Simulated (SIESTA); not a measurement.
**Fe2O3 (Hematite): equation of state with PBEsol**

Fe2O3 (Hematite):

```
CELL_PARAMETERS angstrom
2.51900 1.45435 4.59067
-2.51900 1.45435 4.59067
0.00000 -2.90869 4.59067
ATOMIC_POSITIONS crystal
Fe 0.35530 0.35530 0.35530
Fe 0.14470 0.14470 0.14470
Fe 0.64470 0.64470 0.64470
Fe 0.85530 0.85530 0.85530
O 0.55590 0.25000 0.94410
O 0.25000 0.94410 0.55590
O 0.94410 0.55590 0.25000
O 0.44410 0.75000 0.05590
O 0.75000 0.05590 0.44410
O 0.05590 0.44410 0.75000
```

```json
{"Program": "SIESTA 5.4.2", "Task": "equation of state", "Functional": "PBEsol", "Potentials or basis": "PseudoDojo 0.4 standard (PBEsol files)", "Basis": "DZP (energy shift 0.003 Ry; two zetas on semicore shells)", "Grid cutoff": "800 Ry", "Energy shift": "0.003 Ry", "k mesh": "5 × 5 × 5", "Occupations": "fermi-dirac, width 0.05 eV", "Spin": "collinear spin, ferromagnetic start", "Starting moments": "[3.0, 3.0, 3.0, 3.0, 0.0, 0.0, 0.0, 0.0, 0.0, 0.0] μB"}
```

```yaml
Equilibrium_volume: outside the volumes run
```

Energy against volume, from the lowest point:
| volume (Å³/atom) | energy (meV/atom) |
| --- | --- |
| 9.485 | 0.00 |
| 9.687 | 7.46 |
| 9.889 | 15.84 |
| 10.091 | 25.24 |
| 10.293 | 36.84 |
| 10.494 | 50.66 |
| 10.696 | 66.71 |

All runs of the series together: 36 min on 1 thread of Arm Neoverse V2, with other jobs on the host.

Caveat: short orbitals over semicore shells can move pressures by several GPa; the basis of atomic orbitals isn't converged, which shifts pressures, moduli and gaps.
